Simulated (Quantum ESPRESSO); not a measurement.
# SiC (Moissanite 3C) (F-43m) in Quantum ESPRESSO: notebook, part 2 of 3

Quantum ESPRESSO 7.5.

**3. Wannier functions, PBE**

pw.in

```
&CONTROL
  calculation = 'scf'
  prefix = 'pwscf'
  outdir = './tmp'
  pseudo_dir = './pseudo'
  tprnfor = .true.
  tstress = .true.
  disk_io = 'low'
/
&SYSTEM
  ibrav = 0
  nat = 2
  ntyp = 2
  ecutwfc = 82
  nbnd = 9
  occupations = 'smearing'
  smearing = 'fd'
  degauss = 0.00367493
/
&ELECTRONS
  conv_thr = 4d-10
  electron_maxstep = 120
  mixing_beta = 0.5
/
ATOMIC_SPECIES
Si    28.0850 Si.upf
C     12.0110 C.upf
CELL_PARAMETERS angstrom
   0.0000000000    2.1790000000    2.1790000000
   2.1790000000    0.0000000000    2.1790000000
   2.1790000000    2.1790000000    0.0000000000
ATOMIC_POSITIONS crystal
Si     0.0000000000    0.0000000000    0.0000000000
C      0.7500000000    0.7500000000    0.7500000000
K_POINTS automatic
6 6 6 0 0 0
```

nscf.in

```
&CONTROL
  calculation = 'nscf'
  prefix = 'pwscf'
  outdir = './tmp'
  pseudo_dir = './pseudo'
  disk_io = 'low'
/
&SYSTEM
  ibrav = 0
  nat = 2
  ntyp = 2
  ecutwfc = 82
  nbnd = 16
  occupations = 'smearing'
  smearing = 'fd'
  degauss = 0.00367493
  nosym = .true.
  noinv = .true.
/
&ELECTRONS
  conv_thr = 1d-09
  electron_maxstep = 120
  mixing_beta = 0.5
  diago_full_acc = .true.
/
ATOMIC_SPECIES
Si    28.0850 Si.upf
C     12.0110 C.upf
CELL_PARAMETERS angstrom
   0.0000000000    2.1790000000    2.1790000000
   2.1790000000    0.0000000000    2.1790000000
   2.1790000000    2.1790000000    0.0000000000
ATOMIC_POSITIONS crystal
Si     0.0000000000    0.0000000000    0.0000000000
C      0.7500000000    0.7500000000    0.7500000000
K_POINTS crystal
216
  0.00000000   0.00000000   0.00000000 4.62962963e-03
  0.00000000   0.00000000   0.16666667 4.62962963e-03
  0.00000000   0.00000000   0.33333333 4.62962963e-03
  0.00000000   0.00000000   0.50000000 4.62962963e-03
  0.00000000   0.00000000   0.66666667 4.62962963e-03
  0.00000000   0.00000000   0.83333333 4.62962963e-03
[... 208 lines left out ...]
  0.83333333   0.83333333   0.66666667 4.62962963e-03
  0.83333333   0.83333333   0.83333333 4.62962963e-03
```

pw2wan.in

```
&INPUTPP
  prefix = 'pwscf'
  outdir = './tmp'
  seedname = 'w'
  write_mmn = .true.
  write_amn = .true.
/
```

bands.in

```
&CONTROL
  calculation = 'bands'
  prefix = 'pwscf'
  outdir = './tmp'
  pseudo_dir = './pseudo'
  disk_io = 'low'
/
&SYSTEM
  ibrav = 0
  nat = 2
  ntyp = 2
  ecutwfc = 82
  nbnd = 16
  occupations = 'smearing'
  smearing = 'fd'
  degauss = 0.00367493
/
&ELECTRONS
  conv_thr = 1d-08
  electron_maxstep = 120
  mixing_beta = 0.5
  diago_full_acc = .true.
/
ATOMIC_SPECIES
Si    28.0850 Si.upf
C     12.0110 C.upf
CELL_PARAMETERS angstrom
   0.0000000000    2.1790000000    2.1790000000
   2.1790000000    0.0000000000    2.1790000000
   2.1790000000    2.1790000000    0.0000000000
ATOMIC_POSITIONS crystal
Si     0.0000000000    0.0000000000    0.0000000000
C      0.7500000000    0.7500000000    0.7500000000
K_POINTS crystal
77
  0.00000000   0.00000000   0.00000000 1
  0.04166700   0.00000000   0.04166700 1
  0.08333300   0.00000000   0.08333300 1
  0.12500000   0.00000000   0.12500000 1
  0.16666700   0.00000000   0.16666700 1
  0.20833300   0.00000000   0.20833300 1
[... 69 lines left out ...]
  0.53125000   0.06250000   0.53125000 1
  0.50000000   0.00000000   0.50000000 1
```

w.win

```
num_wann = 8
num_bands = 16
guiding_centres = true
dis_froz_max = 13.86
dis_num_iter = 600
dis_mix_ratio = 0.5
dis_conv_tol = 1.0d-9
num_iter = 400
conv_tol = 1.0d-9
conv_window = 4
num_print_cycles = 40
fermi_energy = 10.1804
bands_plot = true
write_hr = true
mp_grid = 6 6 6
begin projections
Si: s;p
C: s;p
end projections
begin unit_cell_cart
ang
  0.0000000000   2.1790000000   2.1790000000
  2.1790000000   0.0000000000   2.1790000000
  2.1790000000   2.1790000000   0.0000000000
end unit_cell_cart
begin atoms_frac
Si   0.0000000000   0.0000000000   0.0000000000
C    0.7500000000   0.7500000000   0.7500000000
end atoms_frac
begin kpoint_path
G   0.0000000000   0.0000000000   0.0000000000  X   0.5000000000   0.0000000000   0.5000000000
X   0.5000000000   0.0000000000   0.5000000000  W   0.5000000000   0.2500000000   0.7500000000
W   0.5000000000   0.2500000000   0.7500000000  K   0.3750000000   0.3750000000   0.7500000000
K   0.3750000000   0.3750000000   0.7500000000  G   0.0000000000   0.0000000000   0.0000000000
G   0.0000000000   0.0000000000   0.0000000000  L   0.5000000000   0.5000000000   0.5000000000
L   0.5000000000   0.5000000000   0.5000000000  U   0.6250000000   0.2500000000   0.6250000000
U   0.6250000000   0.2500000000   0.6250000000  W   0.5000000000   0.2500000000   0.7500000000
W   0.5000000000   0.2500000000   0.7500000000  L   0.5000000000   0.5000000000   0.5000000000
L   0.5000000000   0.5000000000   0.5000000000  K   0.3750000000   0.3750000000   0.7500000000
U   0.6250000000   0.2500000000   0.6250000000  X   0.5000000000   0.0000000000   0.5000000000
end kpoint_path
bands_num_points = 12
begin kpoints
  0.00000000   0.00000000   0.00000000
  0.00000000   0.00000000   0.16666667
  0.00000000   0.00000000   0.33333333
  0.00000000   0.00000000   0.50000000
  0.00000000   0.00000000   0.66666667
  0.00000000   0.00000000   0.83333333
[... 208 lines left out ...]
  0.83333333   0.83333333   0.66666667
  0.83333333   0.83333333   0.83333333
end kpoints
```

Potentials or basis: PseudoDojo 0.4.1 SR PBE standard.

Started as:

```bash
$ OMP_NUM_THREADS=1 pw.x -in pw.in > pw.out
$ OMP_NUM_THREADS=1 pw.x -in nscf.in > nscf.out
$ wannier90.x -pp w
$ OMP_NUM_THREADS=1 pw2wannier90.x -in pw2wan.in > pw2wan.out
$ wannier90.x w
$ OMP_NUM_THREADS=1 pw.x -in bands.in > bands.out
```

pw.out:

```text
This program is part of the open-source Quantum ESPRESSO suite
     for quantum simulation of materials; please cite
[... 9 lines left out ...]
     --------------------
     sticks:   dense  smooth     PW     G-vecs:    dense   smooth      PW
     Sum         769     769    241                14067    14067    2421

     Using Slab Decomposition

     bravais-lattice index     =            0
     lattice parameter (alat)  =       5.8233  a.u.
     unit-cell volume          =     139.6363 (a.u.)^3
     number of atoms/cell      =            2
     number of atomic types    =            2
     number of electrons       =         8.00
     number of Kohn-Sham states=            9
     kinetic-energy cutoff     =      82.0000  Ry
     charge density cutoff     =     328.0000  Ry
     scf convergence threshold =      4.0E-10
     mixing beta               =       0.5000
     number of iterations used =            8  plain     mixing
     Exchange-correlation= PBE
                           (   1   4   3   4   0   0   0)

     celldm(1)=   5.823326  celldm(2)=   0.000000  celldm(3)=   0.000000
     celldm(4)=   0.000000  celldm(5)=   0.000000  celldm(6)=   0.000000

     crystal axes: (cart. coord. in units of alat)
               a(1) = (   0.000000   0.707107   0.707107 )
               a(2) = (   0.707107   0.000000   0.707107 )
               a(3) = (   0.707107   0.707107   0.000000 )

     reciprocal axes: (cart. coord. in units 2 pi/alat)
               b(1) = ( -0.707107  0.707107  0.707107 )
               b(2) = (  0.707107 -0.707107  0.707107 )
               b(3) = (  0.707107  0.707107 -0.707107 )

     PseudoPot. # 1 for Si read from file:
     Si.upf
     Pseudo is Norm-conserving + core correction, Zval =  4.0
     Generated using ONCVPSP code by D. R. Hamann
     Using radial grid of 1510 points,  6 beta functions with:
                l(1) =   0
                l(2) =   0
                l(3) =   1
                l(4) =   1
                l(5) =   2
                l(6) =   2

     PseudoPot. # 2 for C  read from file:
     C.upf
     Pseudo is Norm-conserving + core correction, Zval =  4.0
     Generated using ONCVPSP code by D. R. Hamann
     Using radial grid of 1248 points,  4 beta functions with:
                l(1) =   0
                l(2) =   0
                l(3) =   1
                l(4) =   1

     atomic species   valence    mass     pseudopotential
     Si                4.00    28.08500     Si( 1.00)
     C                 4.00    12.01100     C ( 1.00)

     24 Sym. Ops. (no inversion) found

   Cartesian axes

     site n.     atom                  positions (alat units)
         1        Si     tau(   1) = (   0.0000000   0.0000000   0.0000000  )
         2        C      tau(   2) = (   1.0606602   1.0606602   1.0606602  )

     number of k points=    16  Fermi-Dirac smearing, width (Ry)=  0.0037
                       cart. coord. in units 2pi/alat
        k(    1) = (   0.0000000   0.0000000   0.0000000), wk =   0.0092593
        k(    2) = (   0.1178511   0.1178511  -0.1178511), wk =   0.0740741
        k(    3) = (   0.2357023   0.2357023  -0.2357023), wk =   0.0740741
        k(    4) = (  -0.3535534  -0.3535534   0.3535534), wk =   0.0370370
        k(    5) = (   0.2357023   0.0000000  -0.0000000), wk =   0.0555556
        k(    6) = (   0.3535534   0.1178511  -0.1178511), wk =   0.2222222
[... 8 lines left out ...]
        k(   15) = (  -0.1178511  -0.3535534   0.5892557), wk =   0.2222222
        k(   16) = (  -0.7071068   0.2357023   0.0000000), wk =   0.1111111

     Dense  grid:    14067 G-vectors     FFT dimensions: (  36,  36,  36)

     Initial potential from superposition of free atoms

     starting charge       7.9993, renormalised to       8.0000
     Starting wfcs are    8 randomized atomic wfcs +    1 random wfcs

     Self-consistent Calculation

     iteration #  1     ecut=    82.00 Ry     beta= 0.50
     Davidson diagonalization with overlap
     ethr =  1.00E-02,  avg # of iterations =  5.4

     total energy              =     -20.43135756 Ry
     estimated scf accuracy    <       0.44060219 Ry

     iteration #  2     ecut=    82.00 Ry     beta= 0.50
     Davidson diagonalization with overlap
     ethr =  5.51E-03,  avg # of iterations =  1.6

     total energy              =     -20.53573403 Ry
     estimated scf accuracy    <       0.02284270 Ry

     iteration #  3     ecut=    82.00 Ry     beta= 0.50
     Davidson diagonalization with overlap
     ethr =  2.86E-04,  avg # of iterations =  2.4

     total energy              =     -20.53909016 Ry
     estimated scf accuracy    <       0.00318972 Ry

     iteration #  4     ecut=    82.00 Ry     beta= 0.50
     Davidson diagonalization with overlap
     ethr =  3.99E-05,  avg # of iterations =  1.9

     total energy              =     -20.53923654 Ry
     estimated scf accuracy    <       0.00025060 Ry

     iteration #  5     ecut=    82.00 Ry     beta= 0.50
     Davidson diagonalization with overlap
     ethr =  3.13E-06,  avg # of iterations =  3.9

     total energy              =     -20.53929942 Ry
     estimated scf accuracy    <       0.00000560 Ry

     iteration #  6     ecut=    82.00 Ry     beta= 0.50
     Davidson diagonalization with overlap
     ethr =  6.99E-08,  avg # of iterations =  2.0

     total energy              =     -20.53930118 Ry
     estimated scf accuracy    <       0.00000027 Ry

     iteration #  7     ecut=    82.00 Ry     beta= 0.50
     Davidson diagonalization with overlap
     ethr =  3.42E-09,  avg # of iterations =  1.9

     total energy              =     -20.53930118 Ry
     estimated scf accuracy    <       0.00000007 Ry

     iteration #  8     ecut=    82.00 Ry     beta= 0.50
     Davidson diagonalization with overlap
     ethr =  8.47E-10,  avg # of iterations =  2.1

     total energy              =     -20.53930120 Ry
     estimated scf accuracy    <          1.2E-09 Ry

     iteration #  9     ecut=    82.00 Ry     beta= 0.50
     Davidson diagonalization with overlap
     ethr =  1.44E-11,  avg # of iterations =  2.8

     End of self-consistent calculation

          k = 0.0000 0.0000 0.0000 (  1807 PWs)   bands (ev):

    -5.9098   9.5020   9.5020   9.5020  15.7254  16.8081  16.8081  16.8081
    24.0255

          k = 0.1179 0.1179-0.1179 (  1769 PWs)   bands (ev):

    -5.3707   7.1276   9.1713   9.1713  15.8399  17.3245  17.3245  17.8493
    22.4964

          k = 0.2357 0.2357-0.2357 (  1742 PWs)   bands (ev):

    -3.8443   3.3195   8.6560   8.6560  15.1826  17.1459  17.1459  19.4154
    23.7923

          k =-0.3536-0.3536 0.3536 (  1772 PWs)   bands (ev):

    -2.3424   0.9559   8.4468   8.4468  14.9298  16.7315  16.7315  19.5534
    25.6904

          k = 0.2357 0.0000-0.0000 (  1760 PWs)   bands (ev):

    -5.1906   7.7044   8.3919   8.3919  15.0431  16.8387  18.5421  18.5421
    20.3539

          k = 0.3536 0.1179-0.1179 (  1742 PWs)   bands (ev):

    -3.9833   4.7197   7.7008   7.7563  14.4140  17.0854  18.4901  19.1568
    22.1448

          k =-0.2357-0.4714 0.4714 (  1755 PWs)   bands (ev):

    -2.2004   1.7224   6.7241   7.7468  14.3401  17.3282  18.3634  20.1385
    23.4530

          k =-0.1179-0.3536 0.3536 (  1763 PWs)   bands (ev):

    -2.7741   2.5653   6.2958   8.3480  15.1927  17.2420  17.8893  20.1279
    22.9119

          k = 0.0000-0.2357 0.2357 (  1759 PWs)   bands (ev):

    -4.4957   5.5902   7.0639   9.1238  16.5298  17.0846  17.5653  18.4448
    20.9092

          k = 0.4714 0.0000-0.0000 (  1752 PWs)   bands (ev):

    -3.1355   4.4397   6.8888   6.8888  12.1390  14.7218  21.6366  21.6366
    22.5191

          k =-0.1179-0.5893 0.5893 (  1748 PWs)   bands (ev):

    -1.5802   2.6458   5.1531   6.7191  12.2316  15.7231  21.5919  21.7044
    23.7123

          k =-0.0000-0.4714 0.4714 (  1756 PWs)   bands (ev):

    -1.2767   2.4551   3.8624   7.3248  13.3286  18.6783  20.2719  21.0455
    22.3913

          k =-0.7071 0.0000 0.0000 (  1724 PWs)   bands (ev):

    -0.8908   1.6967   6.3090   6.3090  10.8587  13.8309  23.4997  23.4997
    24.2718

          k =-0.2357-0.4714 0.7071 (  1750 PWs)   bands (ev):

    -2.5609   3.5414   5.3958   7.0791  14.3991  17.2590  18.0807  21.1678
    22.8153

          k =-0.1179-0.3536 0.5893 (  1742 PWs)   bands (ev):

    -1.2596   2.1196   4.7830   6.3770  14.6260  17.3935  19.8087  20.8031
    22.3876

          k =-0.7071 0.2357 0.0000 (  1742 PWs)   bands (ev):

    -0.7216   2.2058   4.9892   5.1129  13.4961  16.6005  20.3221  21.7131
    23.6467

     the Fermi energy is    10.1805 ev

!    total energy              =     -20.53930120 Ry
     estimated scf accuracy    <          2.1E-10 Ry
     smearing contrib. (-TS)   =      -0.00000000 Ry
     internal energy E=F+TS    =     -20.53930120 Ry

     The total energy is F=E-TS. E is the sum of the following terms:
     one-electron contribution =       5.61392761 Ry
     hartree contribution      =       2.33705121 Ry
     xc contribution           =      -7.55905824 Ry
     ewald contribution        =     -20.93122177 Ry

     convergence has been achieved in   9 iterations

     Forces acting on atoms (cartesian axes, Ry/au):

     atom    1 type  1   force =    -0.00000000    0.00000000   -0.00000000
     atom    2 type  2   force =     0.00000000   -0.00000000    0.00000000

     Total force =     0.000000     Total SCF correction =     0.000000

     Computing stress (Cartesian axis) and pressure

          total   stress  (Ry/bohr**3)                   (kbar)     P=       32.54
   0.00022122  -0.00000000  -0.00000000           32.54       -0.00       -0.00
   0.00000000   0.00022122  -0.00000000            0.00       32.54       -0.00
  -0.00000000  -0.00000000   0.00022122           -0.00       -0.00       32.54

=------------------------------------------------------------------------------=
   JOB DONE.
=------------------------------------------------------------------------------=
```

Results:

```
Free energy                   : -279.4514 eV
Pressure                      : 3.3 GPa
Band gap on the k mesh        : 1.36 eV, indirect (least direct gap 4.55 eV)
Band gap along the path       : 1.36 eV, indirect (least direct gap 4.55 eV)
Total Wannier spread          : 6.46 Å² over 8 functions
RMS miss of the Wannier bands : 0.017 eV
```

Levels at the corners of the path, in eV from the valence-band top:
```
point  band 2  band 3  band 4  band 5  band 6  band 7
    Γ    0.00    0.00    0.00    6.22    7.31    7.31
    X   -7.81   -3.19   -3.19    1.36    4.33   14.00
    W   -7.03   -4.99   -4.69    5.21    9.43    9.45
    K   -7.28   -5.55   -2.60    3.11    7.77   11.84
    Γ    0.00    0.00    0.00    6.22    7.31    7.31
    L   -8.55   -1.06   -1.06    5.43    7.23    7.23
    U   -7.28   -5.55   -2.60    3.11    7.77   11.84
    W   -7.03   -4.99   -4.69    5.21    9.43    9.45
    L   -8.55   -1.06   -1.06    5.43    7.23    7.23
    K   -7.28   -5.55   -2.60    3.11    7.77   11.84
    U   -7.28   -5.55   -2.60    3.11    7.77   11.84
    X   -7.81   -3.19   -3.19    1.36    4.33   14.00
```

Wannier functions:
```tsv
function	nearest atom	distance (Å)	spread (Å²)	on-site energy from the reference level (eV)
1	1 Si	0.85	0.80	4.37
2	1 Si	0.85	0.80	4.38
3	1 Si	0.85	0.80	4.38
4	1 Si	0.85	0.80	4.39
5	2 C	0.41	0.82	-2.26
6	2 C	0.42	0.81	-2.35
7	2 C	0.41	0.82	-2.33
8	2 C	0.41	0.81	-2.33
```

Parts of the spread (Å²): invariant 5.61, diagonal 0.010, off-diagonal 0.85, total 6.46. Against the direct bands the interpolation misses by 17 meV (root mean square) and 86 meV at most, for states up to 1 eV over the reference level.

Caveat: the Wannier minimisation didn't converge.

(Part 2 of 3 ends here.)
